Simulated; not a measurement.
# Y₂C (R-3m) under several functionals

Plane-wave DFT with scalar-relativistic PAW potentials. The same structure was relaxed (cell and atoms, symmetry kept) in separate runs at each level. No spin polarisation.

```tsv
level	cutoff (eV)	k mesh	V (Å³/atom)	a (Å)	c (Å)	B0 (GPa)
LDA	420	12×12×12	21.654	3.525	18.113	–
PBEsol	420	12×12×12	22.309	3.563	18.264	60
PBE	420	15×15×15	23.060	3.607	18.418	–
```

Question: Where does r2SCAN (500 eV, k mesh 15×15×15) fall?

Answer: V (Å³/atom) 23.164, a (Å) 3.618, c (Å) 18.393, B0 (GPa) 64. Its volume is the largest of the set. The usual order of volumes, LDA < PBEsol < PBE, holds here (21.654, 22.309, 23.060 Å³/atom). As a rule LDA overbinds; PBEsol, built on the gradient expansion of slowly varying densities, lies between LDA and PBE; PBE's stronger gradient term for exchange weakens bonds. r2SCAN lies 0.4 % over PBE in volume. B0 goes from 60.5 to 64.5 GPa as the volume grows by 3.8 %; on one curve with B' = 4.3 the volume alone, B ∝ V^(−B'), would give 51.4 GPa, and the rest of the difference is the functional's own stiffness.

Timing: 12 of the runs behind this (inputs of 3 atoms) needed 14 s to 5 min of wall time each (median 91 s), on one thread of various AMD EPYC, Arm Neoverse and Intel Xeon processors. The hosts were shared with other jobs. The program was a development build.
